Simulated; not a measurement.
Crystal: VPt.

```
Pt V
1.0
     2.69408    0.00000    0.00000
     0.00000    2.69408    0.00000
     0.00000    0.00000    3.88000
Pt V
1 1
Direct
  0.00000 0.00000 0.00000
  0.50000 0.50000 0.50000
```

| Item | Value |
| --- | --- |
| Program | unnamed code |
| Task | relaxation of cell and atoms |
| Functional | LDA |
| Potentials or basis | all-electron LAPW, scalar-relativistic |
| Basis error allowed | 0.001 eV/atom |
| k mesh | 7 × 7 × 5 |
| Occupations | fermi-dirac, width 0.05 eV |
| Spin | collinear spin, ferromagnetic start |
| Starting moments | [0.0, 2.0] μB |

At the start: volume 14.08 Å³/atom.

Problem. Where does the relaxation end?

Solution. Over 5 steps the energy falls by 22.5 meV/atom and the volume is 13.47 Å³/atom (-4.3 %); space group P4/mmm (No. 123, to 0.05 Å); moment 0.00 μB per cell.

The path:
| step | energy change (eV) | largest force (eV/Å) | volume (Å³) |
| --- | --- | --- | --- |
| 1 | 0.0000 | 0.0000 | 28.16 |
| 2 | -0.0447 | 0.0000 | 27.04 |
| 3 | -0.0450 | 0.0000 | 26.94 |
| 4 | -0.0450 | 0.0000 | 26.95 |
| 5 | -0.0450 | 0.0000 | 26.95 |

Final structure:
```
Pt V
1.0
     2.65875    0.00000    0.00000
     0.00000    2.65875    0.00000
     0.00000    0.00000    3.81223
Pt V
1 1
Cartesian
  0.0000 0.0000 0.0000
  1.3294 1.3294 1.9061
```

Caveat: the k mesh is thin for a metal, which can move the energy by tens of meV per atom; the starting moments weren't kept.

Time and hardware: the LDA cell relaxation behind this (2 atoms in its input) took 55 s on 2 threads of Arm Neoverse V1, with a peak memory of 0.48 GiB. Launch command: `dft run input.yaml --threads 2 --pin off --max-ram 6144MiB --backend cpu --events-out ev --progress --plain --runs-dir out`. The host was shared with other jobs. The program was a development build.
